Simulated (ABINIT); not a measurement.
Crystal: TlBiSe2.

```xyz
4
Lattice="2.1412 1.2362 7.5850 -2.1412 1.2362 7.5850 0.0000 -2.4724 7.5850" Properties=species:S:1:pos:R:3 pbc="T T T"
Bi    0.0000    0.0000    0.0000
Tl    0.0000    0.0000   11.3775
Se    0.0000    0.0000    5.9435
Se    0.0000    0.0000   16.8114
```

The cell comes from a database or a generator and needn't be the stable form of this composition.

Program: ABINIT 10.8.3 (patched build). Alike in all runs: task band structure; no spin polarisation; cell as given; k mesh 7 × 7 × 7; cutoff (eV) 408; smearing fermi-dirac 0.05 eV.

Task: Order these runs on this cell by their pressure, lowest first.
A. level PBE; potentials or basis JTH PAW PBE v2.0 sp
B. level LDA; potentials or basis JTH PAW LDA v2.0 sp
C. level PBEsol; potentials or basis JTH PAW PBE v2.0 sp

Result: B (-2.9 GPa), C (-1.3 GPa), A (1.3 GPa).

Caveats: this set keeps more shells in the core, which shifts pressures and gaps; the PAW data sets were made with another functional, which shifts forces and pressure a little (some runs).

Wall time of the runs with 4 atoms in the input: LDA band structure, 2.5 min; PBE band structure, 2.6 min; PBEsol band structure, 2.8 min. They ran on one thread of Arm Neoverse V1. Launch command: `abinit run.abi > log 2>&1`. This isn't a like-for-like benchmark. The hosts were shared, so the times are rough.
